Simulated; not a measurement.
Input for the program (plane-wave DFT, PAW):

```yaml
crystal:
  lattice:
    - [4.5269078783, 0.0, 0.0]
    - [0.0, 4.5269078783, 0.0]
    - [0.0, 0.0, 4.5269078783]
  atoms:
    - { symbol: Mn, position: [0.5, 0.5, 0.5], spin: -2.64 }
    - { symbol: Mn, position: [0.0, 0.5, 0.5], spin: 4.03 }
    - { symbol: Mn, position: [0.5, 0.0, 0.5], spin: 4.03 }
    - { symbol: Mn, position: [0.5, 0.5, 0.0], spin: 4.03 }
    - { symbol: "N", position: [0.0, 0.0, 0.0], spin: -1.91 }
basis:
  ecutwfc: 500
kpoints:
  mp_grid: { grid: [8, 8, 8] }
  band_path:
    path:
      - [[0.0, 0.0, 0.0], [0.0, 0.5, 0.0], [0.5, 0.5, 0.0], [0.0, 0.0, 0.0], [0.5, 0.5, 0.5], [0.0, 0.5, 0.0]]
      - [[0.5, 0.5, 0.5], [0.5, 0.5, 0.0]]
    npoints: 14
hamiltonian:
  xc: r2scan
scf:
  occupations: { method: gaussian, width: 0.1 }
output:
  forces: true
  stress: true
  eigenvalues: true
  populations: true
  dos: { projected: true, de: 0.02, nscf_kmesh: { grid: [12, 12, 12] } }
  bader: true
magnetization:
  spin_polarized: true
checkpoint:
  read: start.run
  write: ck
  compress: false
  write_wavefunctions: false
  write_every: 100000
```

It can be run as
```bash
dft run input.yaml --threads 1 --pin off --backend cpu --events-out ev --progress --plain --runs-dir out  # memory cap (--max-ram) not shown
```

Computed with an electronic-structure code, DFT r2SCAN, scalar-relativistic, plane waves, PAW.

Abridged output:

```
Warning: checkpoint.read: spin seed differs: saved 070355c32756…, current 0115dfc2e9c6…; the loaded state replaces the seed-built initial guess (but the starting_ns of a DFT+U solve that opens without the state's occupation matrices), so the run may converge into the producing seed's basin, or, where the symmetry group that follows from this deck's starting moments and starting_ns does not hold the saved magnetisation, lose that magnetisation at its first build. Where atoms have moved since the state was saved, this difference can also decide whether moments are moved with them. A self-consistent run of this deck without the state starts from its starting moments and, under a DFT+U term, its ...
Pseudopotentials: kind: paw
Pseudopotential: Mn, paw, valence charge 15, recommended cutoff 500 eV (meta_gga)
Pseudopotential: N, paw, valence charge 5, recommended cutoff 500 eV (meta_gga)
Functional definition: r2SCAN
Crystal: 5 atoms, lattice volume = 92.769 Å³
Basis set: ecut = 500 eV, 2373 PW (Γ), exchange–correlation on 144×144×144 points (64 copies of the dense FFT grid, shifted against one another)
Bands: 49, of which v1, the nominal top of the filled ones, is band 33 counted from 1 (32 counted from 0)
Symmetry: 48 space group operations
Space group: Pm-3m (ITA 221), of the structure as read, at distance tolerance 4.5e-5 Å
Magnetic group: BNS 221.92 (UNI 1594), of the structure as read, at distance tolerance 4.5e-5 Å
k-points: 35 of 512
Initial density: read from a saved state, or passed on in memory by an earlier SCF of this step, an earlier step, the calling program or the single point that the run made first
Stability of the state it starts from, as read at its close in the collinear treatment: not read, because the mixer in use, unlike msr1, does not test its closes by its own steps (another_mixer); its run was given moments
Starting moments: Σ|m| = 16.64 μB on 5 of 5 sites; this step starts from the density that it was given
Initial wavefunctions: pseudopotential atomic-orbital guess
Functional: x = r2scan, c = r2scan; τ floored in thin density (d = 2e-4 eV/Å³)
SCF iter   1: F=—  HF=-15992.319701 eV  |F-HF|=—  |Δ(HF+E_count)|=         —  Δρ=1.69e-7 (↑1.69e-7 ↓1.47e-7) dr2=7.09e-11  dr2_τ=8.65e-13  dr2_m=4.97e-12  M=7.751 μB ∫|m|=17.116 μB  β_m=1.20  ethr=1.09e-7  ⟨swp⟩=3.0  Hψ=21566  notcnv=0
spin=Collinear: Kerker preconditioning applied to the charge; magnetization (m = ρ↑ − ρ↓) channel mixes plain (no charge-response kernel on spin).
SCF iter   2: F=-15992.319701 eV  HF=-15992.319701 eV  |F-HF|=4.18e-11  |Δ(HF+E_count)|=   1.96e-8  Δρ=1.64e-7 (↑1.31e-7 ↓1.64e-7) dr2=5.12e-11  dr2_τ=1.01e-12  dr2_m=6.27e-12  M=7.751 μB ∫|m|=17.116 μB  ethr=1.00e-12  ⟨swp⟩=7.0  Hψ=12230  notcnv=0
SCF 1 converged in 2 iterations: F = -15992.319701 eV  dr2 = 5.12e-11
this state was not tested for a lower state beside it, because the mixer in use, unlike msr1, does not test its closes by its own steps (another_mixer; see scf.mixing.algorithm and scf.lower_state_search)
SCF converged after 2 iterations
Magnetization: 7.7511 μB (36.3756 up, 28.6244 down)
Absolute magnetization: 17.1166 μB (∫|ρ↑−ρ↓|, with the PAW one-centre terms)
Spin contamination: 4.0182 ħ² per cell (⟨S²⟩ above its minimum at these occupations)
Per-site moments (μB) at R_I (Å): [(-2.40111077, 0.93367474), (3.66343316, 0.93367474), (3.66343316, 0.93367474), (3.66343316, 0.93367474), (-1.74045405, 1.32041549)]
Free energy (F): -15992.319701 eV
Harris-Foulkes:  -15992.319701 eV  (|F-HF|=4.18e-11)
Internal energy: -15992.299756 eV  (E = F + TS)
E sigma→0 (E₀):  -15992.309728 eV
Entropy (-TS):   -0.019945 eV (-3.989 meV/atom)
Fermi energy:    8.939422 eV
--- Per-component energies (eV) ---
  E_band       = -1405.087558
  E_kinetic    = 1322.178289
  E_local      = -10688.763335  (includes V_loc(G=0)·N_el)
  E_nonlocal   = 1043.166927
  E_hartree    = 4440.318177
  E_xc         = -486.878242
  E_vxc        = -715.941992  (∫ρ·V_xc dr)
  E_paw        = -5382.080419  (= ΣΔE_a)
  E_vpaw       = -1296.580058  (= ΣTr[D̂ρ^β])
  E_aug_tail   = -0.000002  (compensation charges beyond the density's cutoff)
  E_vtau       = 50.215854  (kinetic-family band-sum trace: ∫τ·v_τ [+ j·A + Jᵃ·Aᵃ] dr)
  E_ewald      = -6239.079413
  E_core_change = -1.161737  (= ΣΔE_core)
  E_smearing   = -0.019945  (= −TS)
--- Forces (eV/Å), atoms counted from 1 ---
  atom   1  Mn     0.00000000     0.00000000     0.00000000
  atom   2  Mn     0.00000000     0.00000000     0.00000000
  atom   3  Mn     0.00000000     0.00000000     0.00000000
  atom   4  Mn     0.00000000     0.00000000     0.00000000
  atom   5  N      0.00000000     0.00000000     0.00000000
--- Stress (GPa, compression-positive) ---
        0.044415       0.000000       0.000000
        0.000000       0.044415       0.000000
        0.000000       0.000000       0.044415
  P = ⅓ Tr σ = 0.0444 GPa (0.444 kbar)
--- Band table (eV; the first three rows and the last of 70) ---
  k-point 0 ↑: bands = ["-76.4298", "-76.4221", "-76.4221", "-71.7084", "-43.9854", "-43.9854", "-43.9854", "-43.9784", "-43.9784", "-43.9784", "-43.7722", "-43.7722", "-43.7722", "-39.2048", "-39.2048", "-39.2048", "-2.8484", "2.8790", "4.2748", "4.2748", "4.2748", "4.4125", "4.4125", "4.9435", "4.9435", "5.2779", "5.6687", "5.6687", "5.6687", "6.0604", "6.3622", "6.3622", "6.3622", "8.1912", "8.1912", "8.1912", "9.1395", "9.1395", "10.8668", "10.8668", "10.8668", "11.9058", "11.9058", "11.9058", "14.1159", "14.1159", "17.0977", "17.0977", "17.0977"]
  k-point 1 ↑: bands = ["-76.4295", "-76.4223", "-76.4221", "-71.7086", "-43.9850", "-43.9850", "-43.9850", "-43.9786", "-43.9786", "-43.9785", "-43.7723", "-43.7723", "-43.7667", "-39.2129", "-39.2049", "-39.2049", "-2.8290", "2.9389", "4.2868", "4.3274", "4.3274", "4.4228", "4.4802", "4.9341", "4.9811", "5.2697", "5.6466", "5.6466", "5.6558", "6.0320", "6.2520", "6.2520", "6.3622", "7.8725", "8.3453", "8.3453", "9.1481", "9.3462", "10.7682", "10.7682", "10.8645", "11.4385", "11.9461", "11.9461", "14.0912", "14.6272", "16.7359", "16.9081", "16.9081"]
  k-point 2 ↑: bands = ["-76.4287", "-76.4228", "-76.4221", "-71.7092", "-43.9843", "-43.9840", "-43.9840", "-43.9791", "-43.9791", "-43.9785", "-43.7727", "-43.7727", "-43.7533", "-39.2325", "-39.2051", "-39.2051", "-2.7816", "3.0665", "4.3169", "4.4449", "4.4750", "4.4750", "4.6995", "4.8581", "5.0885", "5.3355", "5.5895", "5.5895", "5.6234", "5.9503", "6.0018", "6.0018", "6.3623", "7.3151", "8.7089", "8.7089", "9.1704", "9.4179", "10.5788", "10.5788", "10.7986", "10.8590", "11.9379", "11.9379", "14.0144", "15.6020", "16.0812", "16.6299", "16.6299"]
  k-point 34 ↓: bands = ["-75.1713", "-70.9677", "-70.9677", "-70.9677", "-42.6929", "-42.6929", "-42.6929", "-38.7524", "-38.7019", "-38.7019", "-38.3416", "-38.3416", "-38.3416", "-38.3064", "-38.3064", "-38.3064", "-6.0755", "5.0461", "5.0461", "5.0461", "6.2451", "6.3476", "6.3476", "6.4387", "6.4387", "6.4387", "6.5552", "6.5552", "6.5552", "9.9423", "9.9885", "9.9885", "9.9885", "10.3841", "10.3841", "10.3841", "11.3054", "11.3054", "11.4858", "11.4858", "11.4858", "12.8324", "12.8324", "12.8324", "13.3882", "13.3882", "13.3882", "19.7907", "24.3621"]
--- Löwdin populations: 5 sites ---
  site symbol q [e]    m [muB]
     0     Mn     15.0830    -2.8404
     1     Mn     14.4709     4.1506
     2     Mn     14.4709     4.1506
     3     Mn     14.4709     4.1506
     4      N      5.6916    -1.8146
  spilling = 0.012502 (of n_electrons = 65.000000)
--- Bader charges: 5 sites ---
  site symbol charge [e]  shift [e]    m [muB]
     0     Mn     -0.8723     0.0006    -2.8763
     1     Mn      0.5225     0.0002     4.1154
     2     Mn      0.5225     0.0002     4.1154
     3     Mn      0.5225     0.0002     4.1154
     4      N     -0.6952     0.0000    -1.7188
  estimated error of the sums over rays = 1.0e-3 e
```

The calculation finished and met its thresholds.

The run starts from the saved density of an earlier one, so iterations and time are fewer than from atoms.

The state reached may not be the lowest one.

Time and hardware: the run behind this (5 atoms in its input, 2 SCF iterations) took 71 s of wall time on one thread (processor not recorded). The program was a development build.
